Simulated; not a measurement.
The system is NbC (Niobocarbide).

```
CELL_PARAMETERS angstrom
0.00000 2.23455 2.23455
2.23455 0.00000 2.23455
2.23455 2.23455 0.00000
ATOMIC_POSITIONS crystal
Nb 0.00000 0.00000 0.00000
C 0.50000 0.50000 0.50000
```

* Program: an electronic-structure code
* Task: single point
* Functional: PBE
* Potentials or basis: built-in PAW
* Cutoff: 420 eV (not typed: the program's choice for these potentials)
* k mesh: 10 × 10 × 10
* Occupations: fermi-dirac, width 0.05 eV
* Spin: no spin polarisation

On this cell: pressure 3.2 GPa; largest force zero by symmetry; band gap on the k mesh none (metal or under the smearing width).

The same run follows on a disturbed copy (atoms moved at random, drawn with an rms of 0.05 Å):

```
CELL_PARAMETERS angstrom
0.00000 2.23455 2.23455
2.23455 0.00000 2.23455
2.23455 2.23455 0.00000
ATOMIC_POSITIONS crystal
Nb 0.99574 0.00033 0.00776
C 0.50918 0.51646 0.48787
```

**Question.** What does the disturbed cell give?

**Answer.** The energy (extrapolated to zero smearing) moves by +13.1 meV/atom; pressure 3.8 GPa; largest force 0.771 eV/Å; band gap on the k mesh none (metal or under the smearing width).

Forces on the atoms (eV/Å):
```
Nb  -0.092 -0.158  0.748
C    0.092  0.158 -0.748
```

Stress tensor (GPa, compression positive):
```
 3.20 -0.01  0.00
-0.01  3.26  0.00
 0.00  0.00  4.97
```

Of two timed runs behind this (PBE single point; inputs of 2 atoms), the shorter took 1 s of wall time and the longer 8.4 s, on one thread of Intel Xeon at 2.3 GHz. Launch command: `dft run input.yaml --threads 1 --pin off --max-ram 3584MiB --backend cpu --events-out ev --progress --plain --runs-dir out`. The hosts were shared with other jobs. The program was a development build.
